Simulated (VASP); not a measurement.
# ZnO (Fm-3m) in VASP: reference runs

Aim: a first look at ZnO with PBE, on the cell as given and on a disturbed one.

All numbers are computed with VASP 6.6.1; they aren't measurements. Logs are shortened: lines on timing, memory, paths and dates and some standing lists are left out, and cuts for length are marked.

## 1. The crystal as given

It takes space group Fm-3m (No. 225, cubic). Conventional cell: a = 4.339 Å, b = 4.339 Å, c = 4.339 Å, α = 90.00°, β = 90.00°, γ = 90.00°. Zn (site symmetry m-3m) is surrounded by 6 O at 2.17 Å. O (site symmetry m-3m) has 6 Zn at 2.17 Å as nearest neighbours.

Measurements of this composition are mostly on another form, of space group No. 186.

## 2. Single point, PBE

File INCAR:

```
SYSTEM = ZnO
ALGO = Normal ; EDIFF = 1E-7
ENCUT = 520 ; GGA = PE
ISIF = 2 ; ISMEAR = -1
LASPH = .TRUE. ; LCHARG = .FALSE.
LREAL = .FALSE. ; LWAVE = .FALSE.
NBANDS = 16 ; NELM = 100
PREC = Accurate ; SIGMA = 0.05
```

File KPOINTS:

```
k-points
0
G
  11 11 11
  0 0 0
```

File POSCAR:

```
ZnO
1.0
    0.0000000000      2.1694420000      2.1694420000
    2.1694420000      0.0000000000      2.1694420000
    2.1694420000      2.1694420000      0.0000000000
Zn O
1 1
Direct
    0.0000000000      0.0000000000      0.0000000000
    0.5000000000      0.5000000000      0.5000000000
```

Potentials or basis: VASP PAW PBE potentials, release 64 (Zn, O).

Command:

```bash
> cat potpaw_PBE.64/Zn/POTCAR potpaw_PBE.64/O/POTCAR > POTCAR
> mpirun -np 1 vasp_std > vasp.out
```

OUTCAR:

```text
SYSTEM = ZnO
   EDIFF = 1E-7
   ENCUT = 520
   GGA = PE
   ISIF = 2
   ISMEAR = -1
   LASPH = .TRUE.
   LREAL = .FALSE.
   NELM = 100
   PREC = Accurate

 ion  position               nearest neighbor table
   1  0.000  0.000  0.000-   2 2.17   2 2.17   2 2.17   2 2.17   2 2.17   2 2.17
   2  0.500  0.500  0.500-   1 2.17   1 2.17   1 2.17   1 2.17   1 2.17   1 2.17

  LATTYP: Found a face centered cubic cell.
 ALAT       =     4.3388840000

  Lattice vectors:

 A1 = (   0.0000000000,   2.1694420000,   2.1694420000)
 A2 = (   2.1694420000,   0.0000000000,   2.1694420000)
 A3 = (   2.1694420000,   2.1694420000,   0.0000000000)

Analysis of symmetry for initial positions (statically):
=====================================================================
 Subroutine PRICEL returns:
 Original cell was already a primitive cell.

 Routine SETGRP: Setting up the symmetry group for a
 face centered cubic supercell.

 Subroutine GETGRP returns: Found 48 space group operations
 (whereof 48 operations were pure point group operations)
 out of a pool of 48 trial point group operations.

The static configuration has the point symmetry O_h .

Analysis of symmetry for dynamics (positions and initial velocities):
=====================================================================
 Subroutine PRICEL returns:
 Original cell was already a primitive cell.

 Routine SETGRP: Setting up the symmetry group for a
 face centered cubic supercell.

 Subroutine GETGRP returns: Found 48 space group operations
 (whereof 48 operations were pure point group operations)
 out of a pool of 48 trial point group operations.

The dynamic configuration has the point symmetry O_h .

 Subroutine INISYM returns: Found 48 space group operations
 (whereof 48 operations are pure point group operations),
 and found     1 'primitive' translations

----------------------------------------------------------------------------------------

                                     Primitive cell

  volume of cell :      20.4209

  direct lattice vectors                    reciprocal lattice vectors
     0.000000000  2.169442000  2.169442000    -0.230474011  0.230474011  0.230474011
     2.169442000  0.000000000  2.169442000     0.230474011 -0.230474011  0.230474011
     2.169442000  2.169442000  0.000000000     0.230474011  0.230474011 -0.230474011

  length of vectors
     3.068054299  3.068054299  3.068054299     0.399192697  0.399192697  0.399192697

  position of ions in fractional coordinates (direct lattice)
     0.000000000  0.000000000  0.000000000
     0.500000000  0.500000000  0.500000000

  ion indices of the primitive-cell ions
   primitive index   ion index
                 1           1
                 2           2

----------------------------------------------------------------------------------------

 KPOINTS: k-points

Automatic generation of k-mesh.
 Grid dimensions read from file:
 generate k-points for:   11   11   11

 Generating k-lattice:

  Cartesian coordinates                     Fractional coordinates (reciprocal lattice)
    -0.020952183  0.020952183  0.020952183     0.090909091  0.000000000  0.000000000
     0.020952183 -0.020952183  0.020952183     0.000000000  0.090909091  0.000000000
     0.020952183  0.020952183 -0.020952183     0.000000000  0.000000000  0.090909091

  Length of vectors
     0.036290245  0.036290245  0.036290245

  Shift w.r.t. Gamma in fractional coordinates (k-lattice)
     0.000000000  0.000000000  0.000000000

 Subroutine IBZKPT returns following result:
 ===========================================

 Found     56 irreducible k-points:

 Following reciprocal coordinates:
            Coordinates               Weight
  0.000000  0.000000  0.000000      1.000000
  0.090909  0.000000  0.000000      8.000000
  0.181818  0.000000  0.000000      8.000000
  0.272727  0.000000  0.000000      8.000000
  0.363636  0.000000  0.000000      8.000000
  0.454545  0.000000  0.000000      8.000000
[... 42 lines left out ...]
 -0.363636  0.363636  0.090909     48.000000
 -0.272727  0.363636  0.090909     24.000000
 [... further k-points ...]
   k-points           NKPTS =     56   k-points in BZ     NKDIM =     56   number of bands    NBANDS=     16
   number of dos      NEDOS =    301   number of ions     NIONS =      2
   total plane-waves  NPLWV =  13824
   dimension x,y,z NGX =    24 NGY =   24 NGZ =   24
   dimension x,y,z NGXF=    48 NGYF=   48 NGZF=   48
   ions per type =               1   1
   NGX,Y,Z   is equivalent  to a cutoff of  13.00, 13.00, 13.00 a.u.
   NGXF,Y,Z  is equivalent  to a cutoff of  26.01, 26.01, 26.01 a.u.
 SYSTEM =  ZnO
   PREC   = accura    normal or accurate (medium, high low for compatibility)
   ISTART =      0    job   : 0-new  1-cont  2-samecut
   ICHARG =      2    charge: 1-file 2-atom 10-const
   ISPIN  =      1    spin polarized calculation?
   LNONCOLLINEAR =      F non collinear calculations
   LSORBIT =      F    spin-orbit coupling
   LASPH  =      T    aspherical Exc in radial PAW
   ENCUT  =  520.0 eV  38.22 Ry    6.18 a.u.   5.70  5.70  5.70*2*pi/ulx,y,z
   NELM   =    100;   NELMIN=  2; NELMDL= -5     # of ELM steps
   EDIFF  = 0.1E-06   stopping-criterion for ELM
   LREAL  =      F    real-space projection
   EDIFFG = 0.1E-05   stopping-criterion for IOM
   NSW    =      0    number of steps for IOM
   IBRION =     -1    ionic relax: 0-MD 1-quasi-New 2-CG
   NFREE  =      0    steps in history (QN), initial steepest desc. (CG)
   ISIF   =      2    stress and relaxation
   ISYM   =      2    0-nonsym 1-usesym 2-fastsym
   POTIM  = 0.5000    time-step for ionic-motion
   TEBEG  =    0.0;   TEEND  =   0.0 temperature during run
   PSTRESS=    0.0 pullay stress
   NELECT =      18.0000    total number of electrons
   NUPDOWN=      -1.0000    fix difference up-down
   EMIN   =  10.00;   EMAX   =-10.00  energy-range for DOS
   EFERMI =   0.00;   METHOD = LEGACY
   ISMEAR =    -1;   SIGMA  =   0.05  broadening in eV -4-tet -1-fermi 0-gaus
   EFERMI_NEDOS =   21; number of points for ismear=-14 and -15
   IALGO  =     38    algorithm
   IMIX   =      4    mixing-type and parameters
     AMIX     =   0.40;   BMIX     =  1.00
     AMIX_MAG =   1.60;   BMIX_MAG =  1.00
  volume/ion in A,a.u.               =      10.21        68.90
  Fermi-wavevector in a.u.,A,eV,Ry     =   1.569667  2.966241 33.522790  2.463856
  Thomas-Fermi vector in A             =   2.671516
   LORBIT       =      0    0 simple, 1 ext, 2 COOP (PROOUT), +10 PAW based schemes
   GGA     = PE    functional components
   LHFCALC =     F    Hartree Fock is set to
   AEXX    =    0.0000 exact exchange contribution
   IVDW    =     0    specifies the selected vdW correction
   LEPSILON=     F    determine dielectric tensor
   LRPA    =     F    only Hartree local field effects (RPA)
 non-spin polarized calculation
  energy-cutoff  :      520.00
  volume of cell :       20.42
 maximum number of plane-waves:       560
   NGX = 11   NGY = 11   NGZ = 11

 number of electron      18.0000009 magnetization

 Free energy of the ion-electron system (eV)
  ---------------------------------------------------
  ext. energy  EPLUGINS =         0.00000000
  ---------------------------------------------------
  free energy    TOTEN  =        -8.63243879 eV

  energy without entropy =       -8.63243106  energy(sigma->0) =       -8.63243493

 E-fermi :   2.7572     XC(G=0): -12.0628

 val. band max:        2.2950132082   @ k =   0.4545   0.0000   0.0000
 cond. band min:       3.0118389993   @ k =   0.0000   0.0000   0.0000
 fundamental gap:      0.7168257912
 Fermi energy:         2.7571586068

 k-point     1 :       0.0000    0.0000    0.0000
  band No.  band energies     occupation
      1     -15.9087      2.00000
      2      -2.4752      2.00000
      3      -2.4752      2.00000
      4      -2.4752      2.00000
      5      -2.2780      2.00000
      6      -2.2780      2.00000
[... 8 lines left out ...]
     15      21.1486      0.00000
     16      21.1486      0.00000

 k-point     2 :       0.0909    0.0000    0.0000
  band No.  band energies     occupation
      1     -15.8239      2.00000
      2      -2.5300      2.00000
      3      -2.4794      2.00000
      4      -2.4794      2.00000
      5      -2.3492      2.00000
      6      -2.3492      2.00000
[... 8 lines left out ...]
     15      21.3949      0.00000
     16      21.3950      0.00000

 k-point     3 :       0.1818    0.0000    0.0000
  band No.  band energies     occupation
      1     -15.5868      2.00000
      2      -2.7911      2.00000
      3      -2.6672      2.00000
      4      -2.6672      2.00000
      5      -2.3355      2.00000
      6      -2.3355      2.00000
[... 8 lines left out ...]
     15      22.1249      0.00000
     16      22.1249      0.00000

 k-point     4 :       0.2727    0.0000    0.0000
  band No.  band energies     occupation
      1     -15.2508      2.00000
      2      -3.4264      2.00000
      3      -2.9433      2.00000
      4      -2.9433      2.00000
      5      -2.2426      2.00000
      6      -2.2426      2.00000
[... 8 lines left out ...]
     15      23.2903      0.00000
     16      23.2903      0.00000

 k-point     5 :       0.3636    0.0000    0.0000
  band No.  band energies     occupation
      1     -14.9102      2.00000
      2      -4.1807      2.00000
      3      -3.1716      2.00000
      4      -3.1716      2.00000
      5      -2.1512      2.00000
      6      -2.1512      2.00000
[... 8 lines left out ...]
     15      24.7680      0.00000
     16      24.7681      0.00000

 k-point     6 :       0.4545    0.0000    0.0000
  band No.  band energies     occupation
      1     -14.6898      2.00000
      2      -4.6567      2.00000
      3      -3.2974      2.00000
      4      -3.2974      2.00000
      5      -2.0955      2.00000
      6      -2.0955      2.00000
[... 8 lines left out ...]
     15      26.1529      0.00000
     16      26.1530      0.00000

 k-point     7 :       0.0909    0.0909    0.0000
  band No.  band energies     occupation
      1     -15.7968      2.00000
      2      -2.5309      2.00000
      3      -2.5056      2.00000
      4      -2.4735      2.00000
      5      -2.4735      2.00000
      6      -2.2634      2.00000
[... 8 lines left out ...]
     15      23.0955      0.00000
     16      23.0955      0.00000

 k-point     8 :       0.1818    0.0909    0.0000
  band No.  band energies     occupation
      1     -15.6137      2.00000
      2      -2.8507      2.00000
      3      -2.6079      2.00000
      4      -2.5275      2.00000
      5      -2.4229      2.00000
      6      -2.2653      2.00000
[... 8 lines left out ...]
     15      22.9755      0.00000
     16      23.9417      0.00000

 k-point     9 :       0.2727    0.0909    0.0000
  band No.  band energies     occupation
      1     -15.3148      2.00000
      2      -3.3086      2.00000
      3      -2.8584      2.00000
      4      -2.7442      2.00000
      5      -2.3368      2.00000
      6      -2.2053      2.00000
[... 8 lines left out ...]
     15      23.0908      0.00000
     16      24.6568      0.00000
[... 476 lines left out ...]
 k-point    35 :       0.4545    0.4545    0.0000
  band No.  band energies     occupation
      1     -14.5723      2.00000
      2      -3.0555      2.00000
      3      -2.8532      2.00000
      4      -2.0969      2.00000
      5      -2.0145      2.00000
      6      -2.0145      2.00000
[... 8 lines left out ...]
     15      28.3515      0.00000
     16      32.0697      0.00000

 k-point    36 :      -0.4545    0.4545    0.0000
  band No.  band energies     occupation
      1     -14.5349      2.00000
      2      -2.9553      2.00000
      3      -2.8913      2.00000
      4      -2.2516      2.00000
      5      -1.9931      2.00000
      6      -1.8659      2.00000
[... 8 lines left out ...]
     15      28.5525      0.00000
     16      31.4091      0.00000

 k-point    37 :       0.2727    0.1818    0.0909
  band No.  band energies     occupation
      1     -15.4030      2.00000
      2      -3.1887      2.00000
      3      -2.6785      2.00000
      4      -2.6782      2.00000
      5      -2.3864      2.00000
      6      -2.1973      2.00000
[... 8 lines left out ...]
     15      24.1874      0.00000
     16      24.7852      0.00000

 k-point    38 :       0.3636    0.1818    0.0909
  band No.  band energies     occupation
      1     -15.1083      2.00000
      2      -3.5958      2.00000
      3      -2.9603      2.00000
      4      -2.8103      2.00000
      5      -2.3077      2.00000
      6      -2.1235      2.00000
[... 8 lines left out ...]
     15      24.6207      0.00000
     16      25.5672      0.00000

 k-point    39 :       0.4545    0.1818    0.0909
  band No.  band energies     occupation
      1     -14.8152      2.00000
      2      -4.0263      2.00000
      3      -3.1725      2.00000
      4      -3.0036      2.00000
      5      -2.2150      2.00000
      6      -2.0791      2.00000
[... 8 lines left out ...]
     15      24.7730      0.00000
     16      26.0451      0.00000

 k-point    40 :      -0.4545    0.1818    0.0909
  band No.  band energies     occupation
      1     -14.6288      2.00000
      2      -4.3180      2.00000
      3      -3.2468      2.00000
      4      -3.1704      2.00000
      5      -2.1320      2.00000
      6      -2.0777      2.00000
[... 8 lines left out ...]
     15      24.1319      0.00000
     16      26.5837      0.00000

 [... further k-points ...]

------------------------ aborting loop because EDIFF is reached ----------------------------------------

  FORCE on cell =-STRESS in cart. coord.  units (eV):
  Direction    XX          YY          ZZ          XY          YZ          ZX
  --------------------------------------------------------------------------------------
  -------------------------------------------------------------------------------------
  Total       -0.0110304     -0.0110304     -0.0110304      0.0000000     -0.0000000      0.0000000
  in kB       -0.8654200     -0.8654200     -0.8654200      0.0000000     -0.0000000      0.0000000
  external PRESSURE =      -0.8654200 kB  Pullay stress =       0.0000000 kB

 VOLUME and BASIS-vectors are now :
 -----------------------------------------------------------------------------
  energy-cutoff  :      520.00
  volume of cell :       20.42
      direct lattice vectors                 reciprocal lattice vectors
     0.000000000  2.169442000  2.169442000    -0.230474011  0.230474011  0.230474011
     2.169442000  0.000000000  2.169442000     0.230474011 -0.230474011  0.230474011
     2.169442000  2.169442000  0.000000000     0.230474011  0.230474011 -0.230474011

 POSITION                                       TOTAL-FORCE (eV/Angst)
 -----------------------------------------------------------------------------------
      0.00000      0.00000      0.00000        -0.000000     -0.000000     -0.000000
      2.16944      2.16944      2.16944         0.000000      0.000000      0.000000
 -----------------------------------------------------------------------------------
    total drift:                                0.000000     -0.000000     -0.000000

  FREE ENERGIE OF THE ION-ELECTRON SYSTEM (eV)
  ---------------------------------------------------
  free  energy   TOTEN  =        -8.6324387929 eV

  energy  without entropy=       -8.6324310637  energy(sigma->0) =       -8.63243493
```

Run time: 9.3 s. Hardware: 1 thread of Intel Xeon Platinum 8488C (Sapphire Rapids), shared host; peak memory 0.13 GiB.

Results:

| Item | Value |
| --- | --- |
| Free energy | -8.6324 eV |
| Pressure | -0.1 GPa |
| Band gap on the k mesh | 0.72 eV, indirect (least direct gap 1.91 eV) |

Caveat: an odd mesh through Γ misses points on the zone boundary, where band edges often lie.

## 3. Single point, PBE (atoms moved at random, drawn with an rms of 0.05 Å)

File INCAR:

```
SYSTEM = ZnO
ALGO = Normal ; EDIFF = 1E-7
ENCUT = 520 ; GGA = PE
ISIF = 2 ; ISMEAR = -1
LASPH = .True. ; LCHARG = .False.
LREAL = .False. ; LWAVE = .False.
NBANDS = 16 ; NELM = 60
PREC = Accurate ; SIGMA = 0.05
```

File KPOINTS:

```
k-points
0
Gamma
  11 11 11
  0 0 0
```

File POSCAR:

```
ZnO
1.0
    0.0000000000      2.1694420000      2.1694420000
    2.1694420000      0.0000000000      2.1694420000
    2.1694420000      2.1694420000      0.0000000000
Zn O
1 1
Direct
   -0.0191250000      0.0154790000     -0.0026870000
    0.5182610000      0.4881970000      0.4767460000
```

Potentials or basis: VASP PAW PBE potentials, release 64 (Zn, O).

Command:

```bash
> cat potpaw_PBE.64/Zn/POTCAR potpaw_PBE.64/O/POTCAR > POTCAR
> mpirun -np 1 vasp_std > vasp.out
```

Run time: 1.7 min. Hardware: 1 thread of Intel Xeon Platinum 8488C (Sapphire Rapids), shared host; peak memory 0.31 GiB.

The run converged. Its results:

```
Free energy            : -8.6184 eV
Pressure               : 0.9 GPa
Largest force          : 0.265 eV/Å
Band gap on the k mesh : 0.72 eV, indirect (least direct gap 1.85 eV)
```

Forces on the atoms (eV/Å):
```
Zn  -0.252  0.071  0.042
O    0.252 -0.071 -0.042
```

Stress tensor (GPa, compression positive):
```
 2.62  0.14  0.08
 0.14  0.11 -0.03
 0.08 -0.03 -0.11
```

Levels at points of the mesh, in eV from the valence-band top:
```
           k point  band 6  band 7  band 8  band 9  band 10  band 11  band 12  band 13
(0.00, 0.00, 0.00)   -4.58   -1.15   -1.15   -1.12     0.72    17.48    17.55    17.72
```

Caveat: an odd mesh through Γ misses points on the zone boundary, where band edges often lie.
